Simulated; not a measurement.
Levels of theory for InGa3N4 (P3m1)

All numbers come from a plane-wave code. Non-magnetic throughout; all numbers are computed.

An 8-atom cell of InGa3N4 (P3m1) from a materials database, relaxed with r2SCAN. The symmetry is P3m1 (No. 156, trigonal); conventional cell a = 3.267 Å, c = 10.718 Å, 12.38 Å³ an atom. Around In lie 4 N at 2.08–2.18 Å; around Ga lie 4 N at 1.92–1.98 Å; around Ga lie 4 N at 1.95–1.98 Å; around N lie 1 Ga at 1.92 Å and 3 In at 2.08 Å; around N lie 4 Ga at 1.95–1.98 Å; around N lie 3 Ga at 1.98 Å and 1 In at 2.18 Å.

```xyz
8
Lattice="3.2669 0.0000 0.0000 -1.6335 2.8292 0.0000 0.0000 0.0000 10.7184" Properties=species:S:1:pos:R:3 pbc="T T T"
In    0.0000    0.0000   10.6989
Ga    1.6335    0.9431    2.7813
Ga    1.6335    0.9431    7.9071
Ga    0.0000    0.0000    5.3427
N     1.6335    0.9431    0.8585
N     1.6335    0.9431    5.9592
N     0.0000    0.0000    3.3954
N     0.0000    0.0000    8.5223
```

Relaxed lattice by functional, symmetry kept:
```tsv
functional	k mesh	a (Å)	c (Å)	volume (Å³/atom)
PBE	12×12×2	3.304	10.831	12.80
r2SCAN	12×12×2	3.267	10.718	12.38
```

On this one geometry the levels give:
```json
{"level": "PBE", "k mesh": "12×12×4", "gap (eV)": "0.74", "kind": "direct", "edges": "Γ", "least direct gap (eV)": "0.74", "rough cost": "80 core-seconds"}
{"level": "PBE+SOC", "k mesh": "12×12×4", "gap (eV)": "0.73", "kind": "direct", "edges": "Γ", "least direct gap (eV)": "0.73", "rough cost": "7 core-minutes"}
{"level": "r2SCAN", "k mesh": "12×12×4", "gap (eV)": "1.07", "kind": "direct", "edges": "Γ", "least direct gap (eV)": "1.07", "rough cost": "2 core-minutes"}
{"level": "HSE06", "k mesh": "6×6×2", "gap (eV)": "1.86", "kind": "direct", "edges": "Γ", "least direct gap (eV)": "1.86", "rough cost": "12 core-minutes"}
{"level": "PBE0", "k mesh": "6×6×2", "gap (eV)": "2.54", "kind": "direct", "edges": "Γ", "least direct gap (eV)": "2.54", "rough cost": "12 core-minutes"}
```
PBE, PBE+SOC: smearing of 0.02 eV; the others have fixed occupations.
Wave cutoffs: 420 eV, 500 eV (r2SCAN).
Costs come from shared machines and give only the order; PBE's includes the band path. The runs had 4 threads of Intel(R) Xeon(R) Processor @ 2.50GHz (Skylake/Cascade Lake), on a shared host.

The HSE06 gap is direct at Γ: 1.86 eV. Spin-orbit coupling changes the PBE gap by 0.00 eV, to 0.73 eV.

r2SCAN covers 30 % of the step from PBE to HSE06, while HSE06 needs about 6 times r2SCAN's cost (on a coarser mesh). Spin-orbit coupling moves the least or the direct gap by up to 0.01 eV, so it can be left out where a tenth of an eV counts. All these functionals give a gap of the same kind, direct.

Only the levels marked +SOC include spin-orbit coupling.

The meshes of the hybrids are coarse, so their gaps aren't converged to the digits shown.
